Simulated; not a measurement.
**TiSb2: a prediction, then the measurements**

The calculation used DFT r2SCAN, scalar-relativistic, plane waves, PAW.

Cutoff 500 eV; k points 8×8×8 on the computed 6-atom cell (Γ-centred); Gaussian smearing, width 0.10 eV; no spin polarisation.

Relaxed structure, symmetry kept:

```
Ti Sb
1.0
    -3.34788    3.34788    2.90229
     3.34788   -3.34788    2.90229
     3.34788    3.34788   -2.90229
Ti Sb
2 4
Direct
  0.25000 0.25000 0.00000
  0.75000 0.75000 0.00000
  0.65178 0.15178 0.80357
  0.15178 0.34822 0.50000
  0.34822 0.84822 0.19643
  0.84822 0.65178 0.50000
```

| Item | Value |
| --- | --- |
| Space group | I4/mcm (No. 140) |
| Volume per atom | 21.69 Å³ |
| Formation energy from the elements' standard states (uncorrected) | -0.423 eV/atom |
| Generalised Kohn–Sham band gap | none (metal) |
| Density of states at the Fermi level | 0.87 states/eV per cell |
| Löwdin character within 0.5 eV of the Fermi level | Ti 3d 59 %, Sb 5p 33 % |
| Bulk modulus | 93 GPa |
| Its pressure derivative | 4.5 |
| Bader charges (e) | Ti (2 in the cell) 1.13, Sb (4 in the cell) -0.56 |

Spin-orbit coupling is left out, which matters for the bands of heavy elements.

**The experiment to reproduce.**

From “The de Hass-van Alphen quantum oscillations in a three-dimensional Dirac semimetal TiSb2”, 2020, arxiv:2001.07165, for a bulk crystal of TiSb2 at 298 K: lattice constant a 6.649 Å; lattice constant c 5.7976 Å.

From “Weyl Semimetallic Phase in High Pressure CrSb2 and Structural Compression Studies of its High Pressure Polymorphs”, 2024, arxiv:2407.17136, for a bulk crystal of TiSb2: bulk modulus 91 GPa.

A measured lattice constant a of TiSb2 is 6.649 Å (298 K; the paper above); the calculated 6.696 Å misses it by +0.7 %. Against the measured lattice constant c of TiSb2, 5.7976 Å (298 K; the paper above), the calculated 5.805 Å is off by +0.1 %. The calculation is for 0 K without zero-point motion. Measured bulk modulus of TiSb2: 91 GPa (quoted in the paper above). This calculation gives 93 GPa (+2.3 %).

Time and hardware: 8 of the runs behind this (inputs of 2 to 6 atoms) needed 15 s to 3.5 min of wall time each (median 3 min), on 1 to 4 threads of Arm Neoverse V2 or Intel Xeon 6975P-C (Granite Rapids), where recorded. For example: r2SCAN cell relaxation, 1.7 min on one thread; r2SCAN fixed-volume relaxation (4 runs), 2.9 to 3.2 min each on one thread; r2SCAN single point, 3.5 min on one thread. The times give a sense of scale, and aren't a controlled comparison. Some hosts were shared with other jobs. The program was a development build.
